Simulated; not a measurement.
K₂NaYF₆: excitons and shallow donors from band masses and screening

Level of theory: DFT PBE, scalar-relativistic, plane waves, PAW.

Cutoff 420 eV; k points 6×6×6 on the computed 10-atom cell (Γ-centred); Gaussian smearing, width 0.02 eV; no spin polarisation.

Relaxed cell: Fm-3m, a = 8.899 Å, b = 8.899 Å, c = 8.899 Å, α = 90.00°, β = 90.00°, γ = 90.00°, 10 atoms in the primitive cell. Whether it is the stable form of this composition wasn't checked.

The calculation gives a Kohn–Sham gap of 6.28 eV, an electron mass of 0.568 mₑ and a hole mass of 4.54 mₑ (harmonic means over x, y, z and over the bands degenerate at each edge), and ε∞ = 2.12 (independent particles, mean of the diagonal).

Question: Estimate the binding energy and radius of a Wannier–Mott exciton and of a shallow donor, and say whether the hydrogenic model can hold.

Answer: The reduced mass is μ = mₙmₕ/(mₙ + mₕ) = 0.504 mₑ, with mₙ and mₕ the band masses. With E_b = 13.606 eV × μ/ε² and a = 0.529 Å × ε/μ (μ in mₑ) the exciton has E_b = 1528 meV and a = 2.2 Å. For a donor μ is the electron mass: 1720 meV and 2.0 Å. The radius isn't large against the shortest lattice vector (6.29 Å), so the continuum picture is doubtful and the numbers are only a scale. In a polar crystal the ions screen too, so a state bound more weakly than an optical phonon feels the larger static constant, which lowers the energy and widens the orbit. The other way, the small Kohn–Sham gap and the missing local fields make ε∞ too large and the masses tend to be too light, which underbinds.

Cost: 4 runs of about 7.7 core-minutes in all, on AMD EPYC (Zen 3) (shared hosts).